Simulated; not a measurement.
**FeB: energy against volume**

This session on FeB sets out to follow energy and moments against volume.

Program: an electronic-structure code. Level of theory: DFT PBE, scalar-relativistic, plane waves, PAW. These are calculated values, not measurements.

3 further runs of the same task are left out: 3 that didn't finish.

## 1. The system as given

It takes space group Cmcm (No. 63, orthorhombic). The conventional cell has a = 2.905 Å, b = 7.584 Å, c = 2.921 Å, α = 90.00°, β = 90.00°, γ = 90.00°. Fe (site symmetry m2m) has 7 B at 2.15 to 2.18 Å as nearest neighbours. Around B (site symmetry m2m) lie 2 B at 1.78 Å and 7 Fe at 2.15 to 2.18 Å.

Structure file:

```
Fe B
1.0
     1.45245   -3.79190    0.00000
     1.45245    3.79190    0.00000
     0.00000    0.00000    2.92077
Fe B
2 2
Direct
  0.85423 0.14577 0.75000
  0.14577 0.85423 0.25000
  0.56661 0.43339 0.75000
  0.43339 0.56661 0.25000
```

Source of the structure: the Materials Project (structure only). It is taken as it stands there.

## 2. The base input

File input.yaml:

```yaml
crystal:
  lattice:
    - [1.45245122, -3.79189529, 0.0]
    - [1.45245122, 3.79189529, 0.0]
    - [0.0, 0.0, 2.92077102]
  atoms:
    - { symbol: Fe, position: [0.85423014, 0.14576986, 0.75], spin: 1.74 }
    - { symbol: Fe, position: [0.14576986, 0.85423014, 0.25], spin: 1.74 }
    - { symbol: B, position: [0.56660974, 0.43339026, 0.75] }
    - { symbol: B, position: [0.43339026, 0.56660974, 0.25] }
basis:
  ecutwfc: 420
kpoints:
  mp_grid: { grid: [16, 16, 14] }
hamiltonian:
  xc: pbe
scf:
  occupations: { method: gaussian, width: 0.1 }
output:
  forces: true
  stress: true
  eigenvalues: true
  populations: true
magnetization:
  spin_polarized: true
```

Its results, from an earlier run: -2318.5756 eV/atom at zero smearing, pressure 0.08 GPa, largest force 0.321 eV/Å, no gap on the mesh, site moments Fe +1.53 (×2) μB, in 12 SCF cycles and 91 s.

## 3. V/V0 = 0.8, start: antiferromagnetic in the cell, signs +-

File input.yaml:

```yaml
crystal:
  lattice:
    - [1.3483362728, -3.5200837673, 0.0]
    - [1.3483362728, 3.5200837673, 0.0]
    - [0.0, 0.0, 2.7114036304]
  atoms:
    - { symbol: Fe, position: [0.85423014, 0.14576986, 0.75], spin: 4.0 }
    - { symbol: Fe, position: [0.14576986, 0.85423014, 0.25], spin: -4.0 }
    - { symbol: B, position: [0.56660974, 0.43339026, 0.75] }
    - { symbol: B, position: [0.43339026, 0.56660974, 0.25] }
basis:
  ecutwfc: 420
kpoints:
  mp_grid: { grid: [16, 16, 14] }
hamiltonian:
  xc: pbe
scf:
  occupations: { method: gaussian, width: 0.1 }
  lower_state_search: "off"
output:
  forces: true
  stress: true
  eigenvalues: true
  populations: true
magnetization:
  spin_polarized: true
```

On the command line:

```sh
$ dft run input.yaml --threads 1 --pin off --max-ram 2560MiB --backend cpu --events-out ev --progress --plain --runs-dir out
```

Log (excerpt; [...] marks lines left out):

```text
Warning: RAYON_NUM_THREADS=1 ignored (pool sized by the plan → 1); use --threads N
[...]
Pseudopotentials: kind: paw
Pseudopotential: Fe, paw, valence charge 16, recommended cutoff 420 eV (normal), Fe.paw
Pseudopotential: B, paw, valence charge 3, recommended cutoff 420 eV (normal), B.paw
Functional definition: PBE
[...]
Crystal: 4 atoms, lattice volume = 25.738 Å³
Basis set: ecut = 420 eV, 507 PW (Γ), exchange–correlation on 54×54×40 points (8 copies of the dense FFT grid, shifted against one another)
Bands: 28, of which v1, the nominal top of the filled ones, is band 19 counted from 1 (18 counted from 0)
Symmetry: 4 space group operations
Space group: Amm2 (ITA 38), of the structure as read, at distance tolerance 3.0e-5 Å
Magnetic group: BNS 63.460 (UNI 558), of the structure as read, at distance tolerance 3.0e-5 Å
k-points: 584 of 3584 (time reversal used)
[...]
Starting moments: Σ|m| = 8 μB on 2 of 4 sites
Starting magnetic order: antiferromagnet; an inversion exchanges its spin sublattices: spin-degenerate at every k-point
[...]
SCF iter   1: F=—  HF=-9272.622333 eV  |F-HF|=—  |Δ(HF+E_count)|=         —  Δρ=1.94e-1 (↑1.94e-1 ↓1.94e-1)  dr2=1.00e1  dr2_m=6.62e0  M=-0.000 μB ∫|m|=4.424 μB  β_m=0.30  ethr=3.10e-3  ⟨swp⟩=5.2  Hψ=125383  notcnv=0  defer=867
[...]
spin-set hold released at iteration 2 (the charge has settled, or the pull on large starting moments outlasts its swing): the magnetisation degrees of freedom join the quasi-Newton model from the next iteration; the mixer history was flushed
[...]
SCF iter  15: F=-9272.631687 eV  HF=-9272.631687 eV  |F-HF|=1.78e-9  |Δ(HF+E_count)|=   3.59e-9  Δρ=3.05e-6 (↑2.83e-6 ↓3.05e-6)  dr2=2.10e-9  dr2_m=1.13e-9  M=0.000 μB ∫|m|=1.655 μB  ethr=6.23e-11  ⟨swp⟩=2.0  Hψ=97512  notcnv=0
[...]
SCF converged after 15 iterations
Magnetization: 0.0000 μB (19.0000 up, 19.0000 down)
Absolute magnetization: 1.6563 μB (∫|ρ↑−ρ↓|, with the PAW one-centre terms)
Spin contamination: 0.6396 ħ² per cell (⟨S²⟩ above its minimum at these occupations)
Per-site moments (μB) at R_I (Å): [(0.7491942505465137, 0.8215403241272603), (-0.7491767253711967, 0.8215403241272603), (-0.002289689609876389, 0.6800072566326114), (0.0022890317907556653, 0.6800072566326114)]
Free energy (F): -9272.631687 eV
[...]
E sigma→0 (E₀):  -9272.622999 eV
Entropy (-TS):   -0.017376 eV (-4.344 meV/atom)
Fermi energy:    23.385848 eV
[...]
--- Forces (eV/Å), atoms counted from 1 ---
  atom   1  Fe    -0.00000000    -1.02735476     0.00000000
  atom   2  Fe     0.00000000     1.02734893    -0.00000000
  atom   3  B     -0.00000000    -1.24509055     0.00000000
  atom   4  B      0.00000000     1.24509861    -0.00000000
[...]
--- Stress (GPa, compression-positive) ---
       89.899846       0.000000      -0.000000
        0.000000      94.016244       0.000000
       -0.000000       0.000000     106.936971
  P = ⅓ Tr σ = 96.9510 GPa (969.510 kbar)
--- Band table (eV; the first three rows and the last of 1168) ---
[...]
--- Löwdin populations: 4 sites ---
  site symbol       q [e]    m [muB]
     0     Fe     15.4605     0.7829
     1     Fe     15.4605    -0.7829
     2      B      3.4490    -0.0045
     3      B      3.4490     0.0045
  spilling = 0.004761 (of n_electrons = 38.000000)
```

Run time: 3.1 min. Hardware: 1 thread of Arm Neoverse V1, shared host; peak memory 0.98 GiB.

Result: -2318.1557 eV/atom at zero smearing, pressure 96.95 GPa, largest force 1.245 eV/Å and no gap on the mesh. Site moments in spheres: Fe +0.75, Fe -0.75 μB; cell moment 0.00 μB.

## 4. V/V0 = 0.86, start: antiferromagnetic in the cell, signs +-

Changes to input.yaml since step 3:

```diff
@@ -2,5 +2,5 @@
   lattice:
-    - [1.3483362728, -3.5200837673, 0.0]
-    - [1.3483362728, 3.5200837673, 0.0]
-    - [0.0, 0.0, 2.7114036304]
+    - [1.381235418, -3.6059731327, 0.0]
+    - [1.381235418, 3.6059731327, 0.0]
+    - [0.0, 0.0, 2.7775613564]
   atoms:
```

On the command line:

```sh
$ dft run input.yaml --threads 1 --pin off --max-ram 2560MiB --backend cpu --events-out ev --progress --plain --runs-dir out
```

Log (excerpt; [...] marks lines left out):

```text
Warning: RAYON_NUM_THREADS=1 ignored (pool sized by the plan → 1); use --threads N
[...]
Pseudopotentials: kind: paw
Pseudopotential: Fe, paw, valence charge 16, recommended cutoff 420 eV (normal), Fe.paw
Pseudopotential: B, paw, valence charge 3, recommended cutoff 420 eV (normal), B.paw
Functional definition: PBE
[...]
Crystal: 4 atoms, lattice volume = 27.668 Å³
Basis set: ecut = 420 eV, 545 PW (Γ), exchange–correlation on 54×54×40 points (8 copies of the dense FFT grid, shifted against one another)
Bands: 28, of which v1, the nominal top of the filled ones, is band 19 counted from 1 (18 counted from 0)
Symmetry: 4 space group operations
Space group: Amm2 (ITA 38), of the structure as read, at distance tolerance 3.0e-5 Å
Magnetic group: BNS 63.460 (UNI 558), of the structure as read, at distance tolerance 3.0e-5 Å
k-points: 584 of 3584 (time reversal used)
[...]
Starting moments: Σ|m| = 8 μB on 2 of 4 sites
[...]
Free energy (F): -9273.533425 eV
[...]
E sigma→0 (E₀):  -9273.524848 eV
Entropy (-TS):   -0.017154 eV (-4.289 meV/atom)
Fermi energy:    21.570566 eV
[...]
--- Forces (eV/Å), atoms counted from 1 ---
  atom   1  Fe    -0.00000000    -1.06094986     0.00000000
  atom   2  Fe     0.00000000     1.06094671    -0.00000000
  atom   3  B     -0.00000000    -0.97314996     0.00000000
  atom   4  B      0.00000000     0.97311215    -0.00000000
[...]
--- Stress (GPa, compression-positive) ---
       50.643506       0.000000      -0.000000
        0.000000      51.334953       0.000000
       -0.000000       0.000000      63.291132
  P = ⅓ Tr σ = 55.0899 GPa (550.899 kbar)
--- Band table (eV; the first three rows and the last of 1168) ---
[...]
--- Löwdin populations: 4 sites ---
  site symbol       q [e]    m [muB]
     0     Fe     15.4291     0.9080
     1     Fe     15.4292    -0.9080
     2      B      3.4790    -0.0031
     3      B      3.4790     0.0031
  spilling = 0.004832 (of n_electrons = 38.000000)
```

Run time: 2.8 min. Hardware: 1 thread of Arm Neoverse V1, shared host; peak memory 1 GiB.

Read-out: -2318.3812 eV/atom at zero smearing, pressure 55.09 GPa, largest force 1.061 eV/Å and no gap on the mesh. Site moments in spheres: Fe +0.87, Fe -0.87 μB; cell moment 0.00 μB.

## 5. V/V0 = 0.92, start: antiferromagnetic in the cell, signs +-

Changes to input.yaml since step 4:

```diff
@@ -2,5 +2,5 @@
   lattice:
-    - [1.381235418, -3.6059731327, 0.0]
-    - [1.381235418, 3.6059731327, 0.0]
-    - [0.0, 0.0, 2.7775613564]
+    - [1.4126378272, -3.6879549892, 0.0]
+    - [1.4126378272, 3.6879549892, 0.0]
+    - [0.0, 0.0, 2.840709258]
   atoms:
```

On the command line:

```sh
$ dft run input.yaml --threads 1 --pin off --max-ram 2560MiB --backend cpu --events-out ev --progress --plain --runs-dir out
```

Log:

```text
Warning: RAYON_NUM_THREADS=1 ignored (pool sized by the plan → 1); use --threads N
Engine: dft, aarch64-unknown-linux-gnu
Pseudopotentials: kind: paw
Pseudopotential: Fe, paw, valence charge 16, recommended cutoff 420 eV (normal), Fe.paw
Pseudopotential: B, paw, valence charge 3, recommended cutoff 420 eV (normal), B.paw
Functional definition: PBE
  parameter kappa = 0.804
  parameter beta = 0.06672455060314922
  exchange = pbe_x(kappa = kappa, mu = beta*pi^2/3)
  correlation = pbe_c(beta = beta)
Crystal: 4 atoms, lattice volume = 29.599 Å³
Basis set: ecut = 420 eV, 589 PW (Γ), exchange–correlation on 54×54×40 points (8 copies of the dense FFT grid, shifted against one another)
Bands: 28, of which v1, the nominal top of the filled ones, is band 19 counted from 1 (18 counted from 0)
Symmetry: 4 space group operations
Space group: Amm2 (ITA 38), of the structure as read, at distance tolerance 3.1e-5 Å
Magnetic group: BNS 63.460 (UNI 558), of the structure as read, at distance tolerance 3.1e-5 Å
k-points: 584 of 3584 (time reversal used)
Non-local potential: Fe, projectors of the file, l = 0: 3, l = 1: 2, l = 2: 3, l = 3: 1
Non-local potential: B, projectors of the file, l = 0: 2, l = 1: 2, l = 2: 1
PAW form: soft (Blöchl's): semilocal exchange-correlation on the pseudo side does not see the compensation charge
PAW one-centre angular grid: Fe, 590 points (default); XC on 64 Gauss nodes
PAW one-centre angular grid: B, 110 points (default); XC on 64 Gauss nodes
Initial density: superposition of atomic densities (chi_scale 0.1, normalization cell)
Starting moments: Σ|m| = 8 μB on 2 of 4 sites
Starting magnetic order: antiferromagnet; an inversion exchanges its spin sublattices: spin-degenerate at every k-point
Initial wavefunctions: pseudopotential atomic-orbital guess
Functional: x = pbe(κ = 0.804, μ = 0.2195149727645171), c = pbe(β = 0.06672455060314922)
SCF iter   1: F=—  HF=-9273.826020 eV  |F-HF|=—  |Δ(HF+E_count)|=         —  Δρ=1.55e-1 (↑1.55e-1 ↓1.55e-1)  dr2=7.97e0  dr2_m=4.76e0  M=0.000 μB ∫|m|=4.935 μB  β_m=0.30  ethr=3.10e-3  ⟨swp⟩=5.0  Hψ=119967  notcnv=0  defer=1198
preconditioner: auto → Kerker (q_TF=auto, 2.844 Å⁻¹)  [metal: Δε(μ)=0.004 eV  Ē_g=11.040 eV  σ=0.100 eV  W_gap=0.02  n_scr=12 (ndim 8)  ℏωp=32.0 eV  f_vac=0.000  D(μ)=2.08/eV (n_scr^D=26)]
spin=Collinear: Kerker preconditioning applied to the charge; magnetization (m = ρ↑ − ρ↓) channel mixes plain (no charge-response kernel on spin).
SCF iter   2: F=—  HF=-9272.620814 eV  |F-HF|=—  |Δ(HF+E_count)|=    1.21e0  Δρ=1.38e-1 (↑1.38e-1 ↓1.38e-1)  dr2=1.27e0  dr2_m=4.97e0  M=0.000 μB ∫|m|=4.844 μB  β_m=0.30  ethr=3.10e-3  ⟨swp⟩=3.3  Hψ=63924  notcnv=0  defer=3824
Mixer restart at iter 2: flushing history
spin-set hold released at iteration 2 (the charge has settled, or the pull on large starting moments outlasts its swing): the magnetisation degrees of freedom join the quasi-Newton model from the next iteration; the mixer history was flushed
SCF iter   3: F=—  HF=-9272.894415 eV  |F-HF|=—  |Δ(HF+E_count)|=   2.74e-1  Δρ=1.15e-1 (↑1.15e-1 ↓1.15e-1)  dr2=3.98e-1  dr2_m=3.54e0  M=-0.000 μB ∫|m|=4.484 μB  β_m=0.52  ethr=3.10e-3  ⟨swp⟩=2.0  Hψ=39782  notcnv=0  defer=3846
SCF iter   4: F=—  HF=-9273.920076 eV  |F-HF|=—  |Δ(HF+E_count)|=    1.03e0  Δρ=5.15e-2 (↑5.15e-2 ↓5.15e-2)  dr2=4.19e-1  dr2_m=5.72e-1  M=0.000 μB ∫|m|=3.263 μB  β_m=0.61  ethr=1.05e-3  ⟨swp⟩=3.0  Hψ=70012  notcnv=0  defer=3916
SCF iter   5: F=—  HF=-9274.043687 eV  |F-HF|=—  |Δ(HF+E_count)|=   1.24e-1  Δρ=2.06e-2 (↑2.05e-2 ↓2.06e-2)  dr2=3.40e-1  dr2_m=3.44e-2  M=-0.000 μB ∫|m|=2.479 μB  β_m=0.64  ethr=1.05e-3  ⟨swp⟩=3.3  Hψ=63055  notcnv=0  defer=3974
SCF iter   6: F=—  HF=-9274.000249 eV  |F-HF|=—  |Δ(HF+E_count)|=   4.34e-2  Δρ=4.26e-3 (↑4.26e-3 ↓4.19e-3)  dr2=4.45e-3  dr2_m=2.72e-3  M=0.000 μB ∫|m|=2.286 μB  β_m=0.82  ethr=8.95e-4  ⟨swp⟩=2.0  Hψ=45891  notcnv=0  defer=3936
SCF iter   7: F=—  HF=-9274.006598 eV  |F-HF|=—  |Δ(HF+E_count)|=   6.35e-3  Δρ=3.35e-3 (↑3.22e-3 ↓3.35e-3)  dr2=6.81e-3  dr2_m=5.81e-4  M=-0.003 μB ∫|m|=2.248 μB  β_m=0.91  ethr=1.17e-5  ⟨swp⟩=2.0  Hψ=50448  notcnv=0  defer=3928
SCF iter   8: F=—  HF=-9274.010043 eV  |F-HF|=—  |Δ(HF+E_count)|=   3.44e-3  Δρ=8.18e-3 (↑8.18e-3 ↓7.38e-3)  dr2=6.65e-2  dr2_m=9.65e-4  M=0.031 μB ∫|m|=2.215 μB  β_m=0.54  ethr=1.17e-5  ⟨swp⟩=2.0  Hψ=52926  notcnv=0  defer=3928  recentre
SCF iter   9: F=—  HF=-9274.006456 eV  |F-HF|=—  |Δ(HF+E_count)|=   3.59e-3  Δρ=6.40e-4 (↑4.32e-4 ↓6.40e-4)  dr2=1.23e-4  dr2_m=4.75e-5  M=-0.001 μB ∫|m|=2.211 μB  β_m=0.77  ethr=1.17e-5  ⟨swp⟩=2.3  Hψ=47085  notcnv=0  defer=3928
SCF iter  10: F=—  HF=-9274.006608 eV  |F-HF|=—  |Δ(HF+E_count)|=   1.52e-4  Δρ=2.07e-4 (↑2.07e-4 ↓2.03e-4)  dr2=2.35e-5  dr2_m=3.28e-6  M=-0.000 μB ∫|m|=2.200 μB  β_m=0.89  ethr=3.24e-7  ⟨swp⟩=2.0  Hψ=51151  notcnv=0  defer=3928
SCF iter  11: F=—  HF=-9274.006613 eV  |F-HF|=—  |Δ(HF+E_count)|=   5.56e-6  Δρ=3.46e-5 (↑3.46e-5 ↓3.30e-5)  dr2=3.94e-7  dr2_m=1.84e-7  M=0.000 μB ∫|m|=2.199 μB  β_m=0.94  ethr=6.19e-8  ⟨swp⟩=2.4  Hψ=40955  notcnv=0  defer=3928
SCF iter  12: F=—  HF=-9274.006614 eV  |F-HF|=—  |Δ(HF+E_count)|=   5.36e-7  Δρ=2.33e-5 (↑2.33e-5 ↓2.31e-5)  dr2=4.35e-7  dr2_m=1.78e-8  M=-0.000 μB ∫|m|=2.198 μB  β_m=0.88  ethr=2.63e-10  ⟨swp⟩=9.8  Hψ=160340  notcnv=0
SCF iter  13: F=-9274.006614 eV  HF=-9274.006614 eV  |F-HF|=4.98e-9  |Δ(HF+E_count)|=   5.26e-8  Δρ=2.83e-6 (↑2.83e-6 ↓2.40e-6)  dr2=4.68e-9  dr2_m=1.99e-10  M=-0.000 μB ∫|m|=2.198 μB  ethr=2.63e-10  ⟨swp⟩=3.7  Hψ=120628  notcnv=0
SCF 1 converged in 13 iterations: F = -9274.006614 eV  dr2 = 4.68e-9
SCF converged after 13 iterations
Magnetization: -0.0000 μB (19.0000 up, 19.0000 down)
Absolute magnetization: 2.1993 μB (∫|ρ↑−ρ↓|, with the PAW one-centre terms)
Spin contamination: 0.8484 ħ² per cell (⟨S²⟩ above its minimum at these occupations)
Per-site moments (μB) at R_I (Å): [(0.9996374957502888, 0.8607192151024945), (-0.9996461115799029, 0.8607192151024945), (-0.0008336070000817858, 0.7124364988490159), (0.0008340108505040976, 0.7124364988490159)]
Free energy (F): -9274.006614 eV
Harris-Foulkes:  -9274.006614 eV  (|F-HF|=4.98e-9)
Internal energy: -9273.989751 eV  (E = F + TS)
E sigma→0 (E₀):  -9273.998182 eV
Entropy (-TS):   -0.016863 eV (-4.216 meV/atom)
Fermi energy:    19.984142 eV
--- Per-component energies (eV) ---
  E_band       = -321.020056
  E_kinetic    = 819.100716
  E_local      = -4338.282952  (includes V_loc(G=0)·N_el)
  E_nonlocal   = 451.078671
  E_hartree    = 1866.093964
  E_xc         = -307.613949
  E_vxc        = -390.157479  (∫ρ·V_xc dr)
  E_paw        = -2885.094772  (= ΣΔE_a)
  E_vpaw       = -594.942924  (= ΣTr[D̂ρ^β])
  E_aug_tail   = 0.001483  (compensation charges beyond the density's cutoff)
  E_ewald      = -4879.272912
  E_smearing   = -0.016863  (= −TS)
  E_closure    = -0.000000  (closes the sum)
  Σ components = -9274.006614   (vs F -9274.006614, Δ=0.00e0)
--- Forces (eV/Å), atoms counted from 1 ---
  atom   1  Fe     0.00000000    -1.07038312    -0.00000000
  atom   2  Fe     0.00000000     1.07038076     0.00000000
  atom   3  B      0.00000000    -0.73415594    -0.00000000
  atom   4  B      0.00000000     0.73415450     0.00000000
  max |Σ_I F_I| component: 3.80e-6 eV/Å
--- Stress (GPa, compression-positive) ---
       22.746066       0.000000       0.000000
        0.000000      20.927690       0.000000
        0.000000       0.000000      31.688533
  P = ⅓ Tr σ = 25.1208 GPa (251.208 kbar)
--- Band table (eV; the first three rows and the last of 1168) ---
  k-point 0 ↑: bands = ["-67.7283", "-66.5175", "-33.8348", "-33.8340", "-33.7521", "-32.6533", "-32.6043", "-32.5782", "5.6505", "12.4812", "15.4459", "15.7651", "16.1152", "16.2186", "17.7090", "18.4025", "18.6239", "19.0020", "19.5020", "19.8191", "20.2832", "23.4642", "24.3930", "26.1388", "29.0771", "29.4562", "30.5847", "33.7388"]
  k-point 1 ↑: bands = ["-67.7280", "-66.5172", "-33.8374", "-33.8343", "-33.7510", "-32.6538", "-32.6039", "-32.5822", "5.7314", "12.5442", "15.2113", "15.6417", "16.0727", "16.4160", "17.6033", "18.2004", "18.7800", "19.0489", "19.5194", "19.8251", "20.3244", "23.4616", "24.4304", "26.3212", "29.1908", "29.3221", "30.6954", "33.8920"]
  k-point 2 ↑: bands = ["-67.7270", "-66.5166", "-33.8467", "-33.8331", "-33.7479", "-32.6552", "-32.6031", "-32.5933", "5.9721", "12.7202", "14.4790", "15.7302", "15.9676", "16.6238", "17.3543", "17.8274", "19.0306", "19.1272", "19.5685", "19.8548", "20.4542", "23.4168", "24.5463", "26.8062", "28.6884", "29.9199", "30.8674", "32.6826"]
  k-point 583 ↓: bands = ["-67.7215", "-66.5126", "-33.9153", "-33.8263", "-33.7477", "-32.6495", "-32.6399", "-32.5984", "9.7895", "9.7908", "14.0262", "14.1052", "16.7240", "16.9870", "17.1064", "17.6845", "18.1909", "18.9048", "19.2025", "19.4561", "20.4315", "21.0852", "26.4422", "26.5663", "31.0987", "31.2531", "32.5950", "32.6924"]
--- Löwdin populations: 4 sites ---
  site symbol       q [e]    m [muB]
     0     Fe     15.4007     1.0436
     1     Fe     15.4007    -1.0436
     2      B      3.5059    -0.0009
     3      B      3.5059     0.0009
  spilling = 0.004911 (of n_electrons = 38.000000)
```

Run time: 3.2 min. Hardware: 1 thread of Arm Neoverse V1, shared host; peak memory 1.1 GiB.

This run gives -2318.4995 eV/atom at zero smearing, pressure 25.12 GPa, largest force 1.070 eV/Å and no gap on the mesh. Site moments in spheres: Fe +1.00, Fe -1.00 μB; cell moment 0.00 μB.

(Part 1 of 2 ends here.)
